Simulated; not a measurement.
**Zone-centre phonons of SnSb: input and output**

Computed with DFT PBEsol, scalar-relativistic, plane waves, PAW.

Launched with:
```bash
dft run input.yaml --threads 1 --pin off --max-ram 4096MiB --backend cpu --events-out ev --progress --plain --runs-dir out
```

Input (bare energies are in eV):
```yaml
crystal:
  lattice:
    - [2.1534294686, 1.2432830834, 3.5175059478]
    - [-2.1534294686, 1.2432830834, 3.5175059478]
    - [0.0, -2.4865661668, 3.5175059478]
  atoms:
    - { symbol: Sn, position: [0.0, 0.0, 0.0] }
    - { symbol: Sb, position: [0.5, 0.5, 0.5] }
basis:
  ecutwfc: 420
kpoints:
  mp_grid: { grid: [12, 12, 12] }
hamiltonian:
  xc: pbesol
scf:
  occupations: { method: fermi_dirac, width: 0.15 }
output:
  eigenvalues: true
phonons:
  method: dfpt
  eigenvectors: true
```

The end of the output:
```
--- Phonons (Γ-DFPT): 4 representative perturbations + reference, on 476 of 1728 k-points (Σ response iterations 12) ---
  k mesh reduced under 2 symmetry operations, with k and −k counted as one. Each operation leaves every solved perturbation unchanged. A smaller set is not used because it would not reduce the number of displacements ...
  ASR residual: 4.478e-5 → 0.000e0 eV/Å²; symmetrization residual: 3.427e-5 eV/Å²
  ASR residual per site (eV/Å²): 4.48e-5 3.85e-6
  Γ frequencies (cm⁻¹): 0.00 0.00 0.00 83.75 83.83 83.83
  non-analytic LO–TO correction: not included (Born effective charges unavailable; polar crystals: no LO–TO splitting at Γ)
```

Time: 3.5 min on 1 thread of Arm Neoverse V1 (shared host), peak memory 1.7 GiB.

In a metal, frequencies and elastic constants depend on the k mesh and the smearing, soft modes and shear constants most.